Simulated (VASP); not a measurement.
Runs of VASP 6.6.1 on FeC23 (a cell with a defect). The cell holds a defect, 24 atoms: a = 7.566 Å, b = 5.044 Å, c = 5.044 Å, α = 60.00°, β = 60.00°, γ = 60.00°. 

```tsv
task	level	U	fixed moment (μB)	cell	k mesh	grid for exact exchange (PRECFOCK)	screening parameter	mesh quality	moment (μB)	largest force (eV/Å)
single point	PBEsol+U	Fe d U = 4 eV	2	as given	3 × 4 × 4	-	-	coarse	2.00	(b)
single point	PBEsol+U	Fe d U = 6 eV	4	as given	3 × 4 × 4	-	-	coarse	4.00	0.22
single point	PBEsol	-	4	as given	3 × 4 × 4	-	-	coarse	4.00	(a)
relaxation of the atoms	PBEsol+U	Fe d U = 4 eV	4	atoms relaxed from: atoms moved at random, drawn with an rms of 0.05 Å	3 × 4 × 4	-	-	coarse	4.00	0.02
single point	HSE06	-	4	as given	2 × 2 × 2	Fast	0.2 1/A	coarse	4.00	0.47
single point	PBEsol+U	Fe d U = 4 eV	4	as given	3 × 5 × 5	-	-	not flagged	4.00	0.12
```

Alike in all rows: potentials or basis VASP PAW PBE potentials, release 64 (Fe, C); spin collinear, ferromagnetic start; cutoff (eV) 450; smearing gaussian 0.03 eV.

**Question.** Estimate the missing entries.

**Answer.** (a) 0.16; (b) 1.49.

Caveats: some runs use coarse meshes; the PAW data sets were made with another functional, which shifts forces and pressure a little; the total moment is fixed, so each spin has its own Fermi level; the U is typed as a test and isn't derived for this compound (some runs); the electronic state changed during the relaxation (some runs).

Wall times with 24 atoms in the input: PBEsol single point, 3.1 min; PBEsol+U single point (3 runs), 3.2 to 3.3 min each; HSE06 single point, 5.4 min; PBEsol+U relaxation, 36 min. They ran on 4 MPI ranks of Intel Xeon 6975P-C (Granite Rapids). Launch command: `mpirun -np 4 vasp_std > vasp.out`. Each time covers all that its run computed. The hosts were shared with other jobs.
